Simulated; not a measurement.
The system is Ba2CoWO6.

```
CELL_PARAMETERS angstrom
0.00000 4.05399 4.05399
4.05399 0.00000 4.05399
4.05399 4.05399 0.00000
ATOMIC_POSITIONS crystal
W 0.50000 0.50000 0.50000
Ba 0.75000 0.75000 0.75000
Ba 0.25000 0.25000 0.25000
Co 0.00000 0.00000 0.00000
O 0.73750 0.73750 0.26250
O 0.26250 0.26250 0.73750
O 0.73750 0.26250 0.73750
O 0.26250 0.73750 0.73750
O 0.26250 0.73750 0.26250
O 0.73750 0.26250 0.26250
```

```yaml
Program: an electronic-structure code
Task: relaxation of cell and atoms
Functional: PBEsol
Potentials_or_basis: built-in PAW
Cutoff: "420 eV (not typed: the program's choice for these potentials)"
k_mesh: 6 × 6 × 6
Occupations: fermi-dirac, width 0.05 eV
Spin: collinear spin, ferromagnetic start
Starting_moments: "[0.0, 0.0, 0.0, 2.0, 0.0, 0.0, 0.0, 0.0, 0.0, 0.0] μB"
```

At the start: volume 13.33 Å³/atom.

Question: Where does the relaxation end?

Answer: It ends after 6 steps and the volume is 12.88 Å³/atom (-3.4 %); space group Fm-3m (No. 225, to 0.05 Å); moment 3.00 μB per cell.

Step by step:
```tsv
step	energy change (eV)	largest force (eV/Å)	volume (Å³)
1	0.0000	0.5238	133.25
2	-0.0978	0.2571	129.23
3	-0.1050	0.0060	128.90
4	-0.0911	0.0058	128.90
5	-0.0917	0.0004	128.77
6	-0.0917	0.0003	128.77
```

Final structure:
```
CELL_PARAMETERS angstrom
0.00000 4.00799 4.00799
4.00799 0.00000 4.00799
4.00799 4.00799 0.00000
ATOMIC_POSITIONS crystal
W 0.50000 0.50000 0.50000
Ba 0.75000 0.75000 0.75000
Ba 0.25000 0.25000 0.25000
Co 0.00000 0.00000 0.00000
O 0.74105 0.74105 0.25895
O 0.25895 0.25895 0.74105
O 0.74105 0.25895 0.74105
O 0.25895 0.74105 0.74105
O 0.25895 0.74105 0.25895
O 0.74105 0.25895 0.25895
```

Caveat: the plane-wave basis is chosen anew once the cell has moved, so the energies of steps on either side of that aren't comparable; the pressure holds a Pulay correction of +0.6 GPa for the finite cutoff; a cell with one magnetic atom can't hold antiferromagnetic order, which such compounds often take; the PAW data sets come from PBE, with cores solved anew for the run's functional, which leaves a small shift of forces and pressure.

Timing: the PBEsol cell relaxation behind this (10 atoms in its input) took 32 s of wall time on 4 threads of Arm Neoverse V2, with a peak memory of 0.67 GiB. The command was `dft run input.yaml --threads 4 --pin off --max-ram 11264MiB --backend cpu --events-out ev --progress --plain --runs-dir out`. The host was shared with other jobs. The program was a development build.
